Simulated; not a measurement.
**Gradients and hyperfine constants around a point defect in TiO2 with nitrogen replacing O**

Defect: nitrogen replacing O, neutral cell, 36 atoms; a supercell of TiO2 (rutile type, P4_2/mnm) built from a structure deposited in the COD, with all atoms left at the host's positions.

Space group Pmm2 (No. 25); a = 6.4944, b = 8.8722, c = 6.4944 Å.

| site | Wyckoff | site symmetry | x | y | z |
| --- | --- | --- | --- | --- | --- |
| Ti1 | 1a | mm2 | 0.0000 | 0.0000 | 0.0000 |
| Ti2 | 2g | m.. | 0.0000 | 0.3333 | 0.0000 |
| Ti4 | 1c | mm2 | 0.5000 | 0.0000 | 0.5000 |
| Ti5 | 2h | m.. | 0.5000 | 0.3333 | 0.5000 |
| Ti7 | 2g | m.. | 0.0000 | 0.1667 | 0.5000 |
| Ti8 | 1b | mm2 | 0.0000 | 0.5000 | 0.5000 |
| Ti10 | 2h | m.. | 0.5000 | 0.1667 | 0.0000 |
| Ti11 | 1d | mm2 | 0.5000 | 0.5000 | 0.0000 |
| N | 1a | mm2 | 0.0000 | 0.0000 | 0.3050 |
| O14 | 2g | m.. | 0.0000 | 0.3333 | 0.3050 |
| O16 | 1c | mm2 | 0.5000 | 0.0000 | 0.8050 |
| O17 | 2h | m.. | 0.5000 | 0.3333 | 0.8050 |
| O19 | 4i | 1 | 0.3050 | 0.1667 | 0.5000 |
| O20 | 2f | .m. | 0.3050 | 0.5000 | 0.5000 |
| O22 | 4i | 1 | 0.8050 | 0.1667 | 0.0000 |
| O23 | 2f | .m. | 0.8050 | 0.5000 | 0.0000 |
| O25 | 1a | mm2 | 0.0000 | 0.0000 | 0.6950 |
| O26 | 2g | m.. | 0.0000 | 0.3333 | 0.6950 |
| O28 | 1c | mm2 | 0.5000 | 0.0000 | 0.1950 |
| O29 | 2h | m.. | 0.5000 | 0.3333 | 0.1950 |

One atom of each set is listed; the run and its k-mesh use a cell of 36 atoms with edges of 6.49, 6.49, 8.87 Å.

Method: Kohn–Sham DFT, PBE, plane waves and PAW, scalar-relativistic, collinear spin, 420 eV cutoff, Γ-centred 3×3×2 k-points, Fermi–Dirac smearing 0.01 eV. Start moments as typed (μB): 1 on each N, none on the rest.

V_zz is the principal component of the electric field gradient with the largest magnitude, η = (V_xx − V_yy)/V_zz and C_Q = eQV_zz/h.

Moments used: Q(14N) = 20.44 mb; Q(47Ti) = 302.0 mb; Q(17O) = -25.58 mb.

A_iso = (2μ₀/3) g_e μB g_N μN ρ_s(0)/(2S h), the Fermi-contact part, from the all-electron spin density at the nucleus; none is given for heavy atoms that carry spin.

The last gradient column comes from a run on the pure host: its own cell of 6 atoms at the same lattice, PBE, 7×7×11 k-points, atoms as given. Small differences can come from the two k-meshes. Its pressure is 5 GPa.

**Question.** List the sites by distance from the defect with their parameters.

**Answer.** The cell carries 1 unpaired electron (S = 1/2).

```tsv
site	atoms alike	distance (Å)	to the next image (Å)	V_zz (10²¹ V/m²)	η	C_Q (MHz)	V_zz (η) in the pure host	m (μB)	A_iso (MHz)
N	1	0.00	6.49	10.13	0.09	5.00	O 2.37 (0.95)	0.48	10.8 (14N)
Ti7	2	1.95	5.43	-3.80	0.78	-27.7	-2.27 (0.29)	0.00	2.7 (47Ti)
Ti1	1	1.98	4.51	2.26	0.06	16.5	-2.27 (0.29)	-0.01	3.0 (47Ti)
O25	1	2.53	3.96	1.45	0.85	-0.896	2.37 (0.95)	0.01	0.6 (17O)
O19	4	2.78	4.92	1.99	0.99	-1.23	2.37 (0.95)	0.04	-5.7 (17O)
O22	4	2.78	4.92	2.01	0.81	-1.25	2.37 (0.95)	0.03	-3.4 (17O)
O14	2	2.96	5.91	2.13	0.75	-1.32	2.37 (0.95)	0.00	-0.1 (17O)
O28	1	3.32	3.32	2.32	0.88	-1.44	2.37 (0.95)	0.00	0.1 (17O)
Ti4	1	3.49	3.49	-2.36	0.25	-17.2	-2.27 (0.29)	0.00	-1.0 (47Ti)
Ti2	2	3.56	5.40	-2.18	0.04	-16.0	-2.27 (0.29)	0.00	0.3 (47Ti)
O26	2	3.89	4.94	2.17	0.60	-1.34	2.37 (0.95)	0.00	0.9 (17O)
Ti10	2	4.08	4.08	-2.17	0.20	-15.8	-2.27 (0.29)	0.00	0.2 (47Ti)
O17	2	5.46	5.46	2.28	0.91	-1.41	2.37 (0.95)	0.01	-1.1 (17O)
Ti11	1	5.84	5.84	-2.16	0.18	-15.8	-2.27 (0.29)	0.00	-0.3 (47Ti)
```

The nearest sites are listed, then the nearest (where missing) and the farthest of each element: 14 of 20 sites, with |V_zz| up to 2.50 on the others.

Against the pure host, among the host's own atoms, the gradient tensor moves most on Ti1 at 1.98 Å, by 2.66 along its most changed direction (V_zz from -2.27 to 2.26, now along another axis); on Ti11, the farthest listed (5.84 Å), it moves by 0.19. On Ti1 the largest value lies along another axis than in the host, so the two V_zz can't be compared directly.

The impurity has 3 Ti at 1.95–1.98 Å.

The defect repeats with the cell of 36 atoms, so it feels its images. O28, Ti4, Ti10, O17 and Ti11 lie about as near to a second image as to the first, so V_zz and η there (zeros too) aren't those beside a lone defect. The cell keeps the host's lattice, and with the defect in it the PBE pressure is 7 GPa. The neighbours have not yet relaxed around the defect (largest force 0.81 eV/Å), and relaxing can change the values around it severalfold. Where η is near 1 the sign of V_zz means little. Semilocal functionals spread defect spins too far and underestimate core polarisation. On N A_iso is a small difference of large parts, and can be wrong severalfold and even in sign.

Hardware: 4 threads of Arm Neoverse V2 (aarch64; 32 cores open to the job, memory cap 8.0 GiB, no GPU), a shared host with a load of 0.7 a core. Wall time 86 s, CPU time 5.6 min, peak memory 2 GiB.
